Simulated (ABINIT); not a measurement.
Wanted: the native input for an ABINIT 10.8.3 (patched build) run.

| Item | Value |
| --- | --- |
| Task | single point |
| Functional | PBE |
| Potentials or basis | JTH PAW PBE v2.0 |
| Cutoff | 707 eV |
| k mesh | 6 × 6 × 6 |
| Occupations | fermi-dirac, width 0.05 eV |
| Spin | collinear spin, ferromagnetic start |
| Starting moments | [0.0, 0.0, 0.0, 0.0, 4.0, 4.0, 4.0, 4.0] μB |
| Fine-grid cutoff | 1306.15 eV |

MnGe:

```xyz
8
Lattice="4.7250 0.0000 0.0000 0.0000 4.7250 0.0000 0.0000 0.0000 4.7250" Properties=species:S:1:pos:R:3 pbc="T T T"
Ge    0.7448    0.7448    0.7448
Ge    3.1073    1.6177    3.9802
Ge    3.9802    3.1073    1.6177
Ge    1.6177    3.9802    3.1073
Mn    4.0771    4.0771    4.0771
Mn    1.7146    3.0104    0.6479
Mn    0.6479    1.7146    3.0104
Mn    3.0104    0.6479    1.7146
```

The cell is a database's computed one.

One way to write it, as run:

run.abi

```
pp_dirpath "./"
pseudos "Ge.GGA_PBE-JTH.xml, Mn.GGA_PBE-JTH.xml"

acell 4.72500306 4.72500306 4.72500306 Angstrom
rprim
     1.0000000000     0.0000000000     0.0000000000
     0.0000000000     1.0000000000     0.0000000000
     0.0000000000     0.0000000000     1.0000000000
ntypat 2
znucl 32 25
natom 8
typat 1 1 1 1 2 2 2 2
xcart
     0.7448335591     0.7448335591     0.7448335591
     3.1073350891     1.6176679709     3.9801695009
     3.9801695009     3.1073350891     1.6176679709
     1.6176679709     3.9801695009     3.1073350891
     4.0771492909     4.0771492909     4.0771492909
     1.7146477609     3.0103552991     0.6478537691
     0.6478537691     1.7146477609     3.0103552991
     3.0103552991     0.6478537691     1.7146477609 Angstrom

ecut 707.496042 eV
pawecutdg 48.0
pawxcdev 0

kptopt 1
ngkpt 6 6 6
nshiftk 1
shiftk 0.0 0.0 0.0

ixc 11

nband 74
occopt 3
tsmear 0.05 eV

nsppol 2
spinat
     0.0000000000     0.0000000000     0.0000000000
     0.0000000000     0.0000000000     0.0000000000
     0.0000000000     0.0000000000     0.0000000000
     0.0000000000     0.0000000000     0.0000000000
     0.0000000000     0.0000000000     4.0000000000
     0.0000000000     0.0000000000     4.0000000000
     0.0000000000     0.0000000000     4.0000000000
     0.0000000000     0.0000000000     4.0000000000

nstep 100
tolvrs 1.0e-9

iomode 3
prtwf 0
prteig 0
prtebands 0
enunit 1
prtden 1
prtvha 1
prtvclmb 1
prtpot 1
```

Potentials or basis: JTH PAW PBE v2.0.

Command:

```sh
$ mpirun --bind-to none -np 4 abinit run.abi > log 2>&1
```

It gave:

The pressure is 3.7 GPa and the largest force is 0.102 eV/Å. The band gap on the k mesh is none (metal or under the smearing width), the net moment is 7.79 μB per cell and the site moments are Ge -0.12; Mn +2.06 μB. The valence electrons inside the program's atomic spheres are Ge 12.46; Mn 13.30.

It took 5.7 min on 4 MPI ranks on Arm Neoverse V2, on a shared host, peak memory 1.2 GiB a rank.
